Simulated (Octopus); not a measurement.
# SiRu (Pm-3m) in Octopus: equation of state, part 2 of 2

Octopus 16.4. Earlier steps stand in the parts before.

**3. Equation of state, PBEsol, 12.15 Å³/atom (volume scaled by 0.98)**

inp reads:

```
CalculationMode = gs
UnitsOutput = eV_Angstrom
PeriodicDimensions = 3
ExperimentalFeatures = yes
PseudopotentialSet = pseudodojo_pbesol
%LatticeParameters
 1*angstrom | 1*angstrom | 1*angstrom
%
%LatticeVectors
 2.8965521778 | 0 | 0
 0 | 2.8965521778 | 0
 0 | 0 | 2.8965521778
%
%ReducedCoordinates
 "Ru" | 0 | 0 | 0
 "Si" | 0.5 | 0.5 | 0.5
%
%Spacing
 0.11586209*angstrom | 0.11586209*angstrom | 0.11586209*angstrom
%
DerivativesOrder = 8
%KPointsGrid
 9 | 9 | 9
%
KPointsUseSymmetries = yes
XCFunctional = gga_x_pbe_sol + gga_c_pbe_sol
SmearingFunction = fermi_dirac
Smearing = 0.05*eV
ExtraStates = 8
Eigensolver = chebyshev_filter
ConvRelDens = 3e-7
MaximumIter = 120
```

Potentials or basis: pseudodojo_pbesol (PseudoDojo 0.4, PBEsol).

Command:

```bash
> OMP_NUM_THREADS=1 octopus > out.log
```

out.log:

```text
Running octopus

[... 13 lines left out ...]

Input: [AllElectronType = no]
Input: [PseudopotentialSet = pseudodojo_pbesol]
Reading Coordinates from ReducedCoordinates block

****************************** Species *******************************
  Species 'Ru'
    type             : pseudopotential
    file             : 'Ru.upf'
    file format      : UPF2
    valence charge   : 16.0
    atomic number    :  44
    form on file     : kleinman-bylander
    lmax             : 2
    llocal           : -1
    projectors per l : 2
    total projectors : 6
    application form : kleinman-bylander
    orbitals         : 10
    bound orbitals   : 10

  Species 'Si'
    type             : pseudopotential
    file             : 'Si.upf'
    file format      : UPF2
    valence charge   : 4.0
    atomic number    :  14
    form on file     : kleinman-bylander
    lmax             : 2
    llocal           : -1
    projectors per l : 2
    total projectors : 6
    application form : kleinman-bylander
    orbitals         :  4
    bound orbitals   :  4

**********************************************************************

***************************** Symmetries *****************************
Space group No.  221
International: Pm-3m
Schoenflies: Oh^1
Info: The system has    48 symmorphic symmetries that can be used.
  Index                Rotation matrix                      Fractional translations
    1 :     1   0   0     0   1   0     0   0   1      0.000000    0.000000    0.000000
    2 :    -1   0   0     0  -1   0     0   0  -1      0.000000    0.000000    0.000000
    3 :     0   1   0    -1   0   0     0   0   1      0.000000    0.000000    0.000000
    4 :     0  -1   0     1   0   0     0   0  -1      0.000000    0.000000    0.000000
    5 :    -1   0   0     0  -1   0     0   0   1      0.000000    0.000000    0.000000
    6 :     1   0   0     0   1   0     0   0  -1      0.000000    0.000000    0.000000
[... 40 lines left out ...]
   47 :     1   0   0     0   0   1     0  -1   0      0.000000    0.000000    0.000000
   48 :    -1   0   0     0   0  -1     0   1   0      0.000000    0.000000    0.000000
Info: The system also has     0 nonsymmorphic symmetries (not used for electrons).
**********************************************************************

Input: [CurvMethod = curv_affine]
Input: [DerivativesStencil = stencil_star]

****************************** Lattice *******************************
  Lattice Vectors [A]
    2.896552    0.000000    0.000000
    0.000000    2.896552    0.000000
    0.000000    0.000000    2.896552
[... 177 lines left out ...]
   8   --    12.440313       2.000000
   9   --    12.440313       2.000000
  10   --    12.440313       2.000000
  11   --    15.289372       2.000000
  12   --    15.289372       2.000000
  13   --    15.289372       2.000000
  14   --    29.686602       0.000000
#k =       2, k = (  0.111111,  0.000000,  0.000000)
   1   --   -58.951495       2.000000
   2   --   -29.112580       2.000000
   3   --   -29.112580       2.000000
   4   --   -29.077806       2.000000
   5   --    -0.938748       2.000000
   6   --     8.219361       2.000000
   7   --     8.378640       2.000000
   8   --    12.395061       2.000000
   9   --    12.395061       2.000000
  10   --    12.657666       2.000000
  11   --    15.319351       2.000000
  12   --    15.945400       2.000000
  13   --    15.945400       2.000000
  14   --    30.224533       0.000000
[... 33 further k-points ...]
Fermi energy =    18.966699 eV
Generating random wavefunctions for states       15 and above
Orthogonalizing wavefunctions.
Info: Ground-state restart information will be written to 'restart/gs'.
Info: SCF using complex wavefunctions.
Info: Starting SCF iteration.

** Warning:
**   Symmetrization discrepancy ratio (scalar) =  6.52354E-02

*********************** SCF CYCLE ITER #    1 ************************
 etot  = -2.80578699E+03 abs_ev   =  6.23E+01 rel_ev   =  3.12E-01
 ediff =        1.03E+02 abs_dens =  1.38E+00 rel_dens =  6.89E-02
Matrix vector products: 875
Converged eigenvectors: 0

#  State  KPoint  Eigenvalue [eV]  Occupation    Error
      1       1      -59.002477    2.000000   ( 1.4E-06)
      1       2      -58.999250    2.000000   ( 6.0E-05)
      1       3      -58.996036    2.000000   ( 8.4E-05)
      1       4      -58.992834    2.000000   ( 9.8E-05)
      1       5      -58.991071    2.000000   ( 1.1E-04)
      1       6      -58.987888    2.000000   ( 7.7E-05)
      1       7      -58.984715    2.000000   ( 1.6E-04)
      1       9      -58.981752    2.000000   ( 1.9E-04)
[... 23 lines left out ...]
     18      25       35.350824    0.000000   ( 1.5E-01)
     18      21       35.714800    0.000000   ( 2.3E-01)
     18      12       35.940155    0.000000   ( 3.7E-01)
     18      34       37.143765    0.000000   ( 2.9E-01)
     18      28       37.501847    0.000000   ( 3.3E-01)
     18      33       37.583513    0.000000   ( 3.5E-01)
     18      18       37.863843    0.000000   ( 3.3E-01)
     18      35       38.890264    0.000000   ( 2.3E-01)

Density of states:

---------------------%------------------------------------------------
---------------------%------------------------------------------------
---------------------%------------------------------------------------
---------------------%------------------------------------------------
---------------------%------------------------------------------------
---------------------%---------------------------%--------------------
---------------------%---------------------------%--------------------
%--------------------%------------------------%%%%--%-----------------
%--------------------%---------------------%--%%%%%-%%-%%--%%%%-------
%--------------------%--------------------%%%%%%%%%%%%%%%%%%%%%%%%%---
                                                   ^

Fermi energy =    12.983730 eV

**********************************************************************

*********************** SCF CYCLE ITER #    2 ************************
 etot  = -2.86208146E+03 abs_ev   =  1.83E+01 rel_ev   =  8.39E-02
 ediff =        2.07E+00 abs_dens =  6.49E-01 rel_dens =  3.25E-02
Matrix vector products: 875
Converged eigenvectors: 0
[... 199 lines left out ...]
*********************** SCF CYCLE ITER #   19 ************************
 etot  = -2.86557119E+03 abs_ev   =  5.61E-05 rel_ev   =  2.53E-07
 ediff =        5.36E-06 abs_dens =  1.35E-06 rel_dens =  6.74E-08
Matrix vector products: 875
Converged eigenvectors: 116

#  State  KPoint  Eigenvalue [eV]  Occupation    Error
      1       1      -60.937838    2.000000   ( 1.2E-08)
      1       2      -60.934922    2.000000   ( 1.3E-08)
      1       3      -60.932017    2.000000   ( 1.3E-08)
      1       4      -60.929121    2.000000   ( 1.4E-08)
      1       5      -60.927531    2.000000   ( 1.4E-08)
      1       6      -60.924651    2.000000   ( 1.4E-08)
      1       7      -60.921780    2.000000   ( 1.4E-08)
      1       9      -60.919111    2.000000   ( 1.4E-08)
[... 23 lines left out ...]
     18      27       29.849312    0.000000   ( 2.2E-02)
     18      31       29.857170    0.000000   ( 3.2E-02)
     18      32       30.209888    0.000000   ( 3.6E-02)
     18      29       30.491711    0.000000   ( 3.4E-02)
     17       1       31.069894    0.000000   ( 1.6E-02)
     18       1       31.285766    0.000000   ( 3.8E-02)
     18      34       31.424006    0.000000   ( 4.2E-02)
     18      35       34.092707    0.000000   ( 2.7E-02)

Density of states:

----------------------%-----------------------------------------------
----------------------%-----------------------------------------------
----------------------%-----------------------------------------------
----------------------%-----------------------------------------------
----------------------%-----------------------------------------------
----------------------%----------------------------%------------------
----------------------%----------------------------%------------------
%---------------------%--------------------------%%%%-%---%-----------
%---------------------%-----------------------%-%%%%%-%%%%%%%%%%%%----
%---------------------%----------------------%%%%%%%%%%%%%%%%%%%%%%---
                                                     ^

Fermi energy =    12.012301 eV

**********************************************************************

Info: SCF converged in   19 iterations

** Warning:
**   Some of the states are not fully converged!

Info: Number of matrix-vector products:      16625
Info: Finished writing information to 'restart/gs'.

Octopus emitted 23 warnings.
```

It took 3.5 min on 1 thread of Arm Neoverse V2, shared host; peak memory 0.58 GiB.

Results:

```yaml
Free_energy: -2865.5744 eV
Band_gap_on_the_k_mesh: none (metal or under the smearing width)
```

**4. Equation of state, PBEsol, 12.65 Å³/atom (volume scaled by 1.02)**

Edit inp of step 3 so:

```diff
@@ -9,5 +9,5 @@
 %LatticeVectors
- 2.8965521778 | 0 | 0
- 0 | 2.8965521778 | 0
- 0 | 0 | 2.8965521778
+ 2.9354367128 | 0 | 0
+ 0 | 2.9354367128 | 0
+ 0 | 0 | 2.9354367128
 %
@@ -18,3 +18,3 @@
 %Spacing
- 0.11586209*angstrom | 0.11586209*angstrom | 0.11586209*angstrom
+ 0.11741747*angstrom | 0.11741747*angstrom | 0.11741747*angstrom
 %
@@ -32 +32,6 @@
 MaximumIter = 120
+%Output
+ density | cube
+ elf | cube
+ potential | cube
+%
```

Command:

```bash
> OMP_NUM_THREADS=1 octopus > out.log
```

Run time: 3.6 min. Hardware: 1 thread of Arm Neoverse V2, shared host; peak memory 0.58 GiB.

It converged, with:

| Item | Value |
| --- | --- |
| Free energy | -2865.5686 eV |
| Band gap on the k mesh | none (metal or under the smearing width) |

**5. Equation of state, PBEsol, 11.90 Å³/atom (volume scaled by 0.96)**

Edit inp of step 4 so:

```diff
@@ -9,5 +9,5 @@
 %LatticeVectors
- 2.9354367128 | 0 | 0
- 0 | 2.9354367128 | 0
- 0 | 0 | 2.9354367128
+ 2.8767121567 | 0 | 0
+ 0 | 2.8767121567 | 0
+ 0 | 0 | 2.8767121567
 %
@@ -18,3 +18,3 @@
 %Spacing
- 0.11741747*angstrom | 0.11741747*angstrom | 0.11741747*angstrom
+ 0.11506849*angstrom | 0.11506849*angstrom | 0.11506849*angstrom
 %
@@ -32,6 +32 @@
 MaximumIter = 120
-%Output
- density | cube
- elf | cube
- potential | cube
-%
```

Command:

```bash
> OMP_NUM_THREADS=1 octopus > out.log
```

Wall time 3 min (1 thread of Arm Neoverse V2, shared host); peak memory 0.59 GiB.

Results (log left out):

```yaml
Free_energy: -2865.5495 eV
Band_gap_on_the_k_mesh: none (metal or under the smearing width)
```

**6. Equation of state, PBEsol, 12.89 Å³/atom (volume scaled by 1.04)**

Edit inp of step 5 so:

```diff
@@ -9,5 +9,5 @@
 %LatticeVectors
- 2.8767121567 | 0 | 0
- 0 | 2.8767121567 | 0
- 0 | 0 | 2.8767121567
+ 2.9544985242 | 0 | 0
+ 0 | 2.9544985242 | 0
+ 0 | 0 | 2.9544985242
 %
@@ -18,3 +18,3 @@
 %Spacing
- 0.11506849*angstrom | 0.11506849*angstrom | 0.11506849*angstrom
+ 0.11817994*angstrom | 0.11817994*angstrom | 0.11817994*angstrom
 %
```

Potentials or basis: pseudodojo_pbesol (PseudoDojo 0.4, PBEsol).

Command:

```bash
> OMP_NUM_THREADS=1 octopus > out.log
```

Run time: 3.4 min. Hardware: 1 thread of Arm Neoverse V2, shared host; peak memory 0.58 GiB.

It converged, with:

```yaml
Free_energy: -2865.5422 eV
Band_gap_on_the_k_mesh: none (metal or under the smearing width)
```

**7. Equation of state, PBEsol, 11.66 Å³/atom (volume scaled by 0.94)**

Edit inp of step 6 so:

```diff
@@ -9,5 +9,5 @@
 %LatticeVectors
- 2.9544985242 | 0 | 0
- 0 | 2.9544985242 | 0
- 0 | 0 | 2.9544985242
+ 2.8565946303 | 0 | 0
+ 0 | 2.8565946303 | 0
+ 0 | 0 | 2.8565946303
 %
@@ -18,3 +18,3 @@
 %Spacing
- 0.11817994*angstrom | 0.11817994*angstrom | 0.11817994*angstrom
+ 0.11426379*angstrom | 0.11426379*angstrom | 0.11426379*angstrom
 %
@@ -32 +32,6 @@
 MaximumIter = 120
+%Output
+ density | cube
+ elf | cube
+ potential | cube
+%
```

Command:

```bash
> OMP_NUM_THREADS=1 octopus > out.log
```

It took 3.2 min on 1 thread of Arm Neoverse V2, shared host; peak memory 0.59 GiB.

It converged, with:

```
Free energy            : -2865.5043 eV
Band gap on the k mesh : none (metal or under the smearing width)
```

**8. Equation of state, PBEsol, 13.14 Å³/atom (volume scaled by 1.06)**

Edit inp of step 7 so:

```diff
@@ -9,5 +9,5 @@
 %LatticeVectors
- 2.8565946303 | 0 | 0
- 0 | 2.8565946303 | 0
- 0 | 0 | 2.8565946303
+ 2.9733174935 | 0 | 0
+ 0 | 2.9733174935 | 0
+ 0 | 0 | 2.9733174935
 %
@@ -18,3 +18,3 @@
 %Spacing
- 0.11426379*angstrom | 0.11426379*angstrom | 0.11426379*angstrom
+ 0.11893270*angstrom | 0.11893270*angstrom | 0.11893270*angstrom
 %
@@ -32,6 +32 @@
 MaximumIter = 120
-%Output
- density | cube
- elf | cube
- potential | cube
-%
```

Command:

```bash
> OMP_NUM_THREADS=1 octopus > out.log
```

It took 3.4 min on 1 thread of Arm Neoverse V2, shared host; peak memory 0.58 GiB.

Results (log left out):

```yaml
Free_energy: -2865.5033 eV
Band_gap_on_the_k_mesh: none (metal or under the smearing width)
```

**9. Equation of state, PBEsol**

Potentials or basis: pseudodojo_pbesol (PseudoDojo 0.4, PBEsol).

This step only gathers the single runs of the series.

Results:

* Equilibrium volume: 12.35 Å³/atom
* Bulk modulus: 276 GPa
* Pressure derivative of the bulk modulus: 4.9 (rough: it moves with the points fitted)

Energy against volume, from the lowest point:
| volume (Å³/atom) | energy (meV/atom) |
| --- | --- |
| 11.655 | 38.09 |
| 11.903 | 15.45 |
| 12.151 | 3.02 |
| 12.399 | 0.00 |
| 12.647 | 5.90 |
| 12.895 | 19.11 |
| 13.143 | 38.57 |

Caveat: the number of grid points is fixed, so the spacing changes with the cell, which shifts volumes and moduli.
